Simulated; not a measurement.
## Sc5Si3: Electric field gradients

The cell is a Materials Project structure (computed, not necessarily an observed phase).

```xyz
16
Lattice="7.8950 0.0000 0.0000 -3.9475 6.8373 0.0000 0.0000 0.0000 5.8451" Properties=species:S:1:pos:R:3 pbc="T T T"
Sc   -2.9940    5.1858    4.3838
Sc   -0.9535    1.6515    1.4613
Sc    2.9940    5.1858    1.4613
Sc    5.9880    0.0000    4.3838
Sc    0.9535    1.6515    4.3838
Sc    1.9070    0.0000    1.4613
Sc    0.0000    4.5582    2.9226
Sc    3.9475    2.2791    0.0000
Sc    3.9475    2.2791    2.9226
Sc    0.0000    4.5582    0.0000
Si    3.1160    0.0000    4.3838
Si    1.5580    2.6985    1.4613
Si   -2.3895    4.1387    1.4613
Si   -1.5580    2.6985    4.3838
Si    2.3895    4.1387    4.3838
Si    4.7790    0.0000    1.4613
```

Sites (sets of like atoms) are named by element and the number of their first atom in this list.

Computed with an electronic-structure code: DFT, PBE, plane waves and PAW, scalar-relativistic, 420 eV cutoff, Γ-centred 5×5×5 k-points, Fermi–Dirac smearing 0.05 eV.

C_Q = eQV_zz/h, which is 24.18 MHz for Q = 1 b and V_zz = 10²¹ V/m²; η = (V_xx − V_yy)/V_zz.

45Sc: I = 7/2, Q = -220.0 mb. Quadrupole moments are those of Pyykkö's year-2017 table.

Task: What field gradients does the calculation give at each kind of site?

Result: 

```
site  atoms (order as listed)                                first shell  V_xx, V_yy, V_zz (10²¹ V/m²)     η  C_Q (MHz)
 Sc1         1, 2, 3, 4, 5, 6  5 Si at 2.72–3.16 Å, 10 Sc at 3.30–3.49 Å             0.48, 2.09, -2.56  0.63       13.6
 Sc7              7, 8, 9, 10        6 Si at 2.83 Å, 8 Sc at 2.92–3.39 Å             0.33, 0.33, -0.67  0.00       3.55
  Si   11, 12, 13, 14, 15, 16        9 Sc at 2.72–3.16 Å, 2 Si at 3.36 Å            -1.56, -1.84, 3.40  0.08          –
```

An axis of threefold or higher order runs through Sc7, so V_zz lies along it and η is zero.

Si has no stable isotope with a ground-state quadrupole moment in the table, so no C_Q is given.

The run finds no gap above 0.1 eV (a metal, or nearly one), so the gradients can move by 10 % or more with the k-mesh.

The run took 37 s of wall time (37 s of CPU time) and 0.75 GiB at its peak, on 1 thread of Intel Xeon Platinum 8259CL CPU @ 2.50GHz (Skylake/Cascade Lake) (x86_64; 16 cores open to the job, memory cap 2.5 GiB, no GPU), a shared host with a load of 0.2 a core.
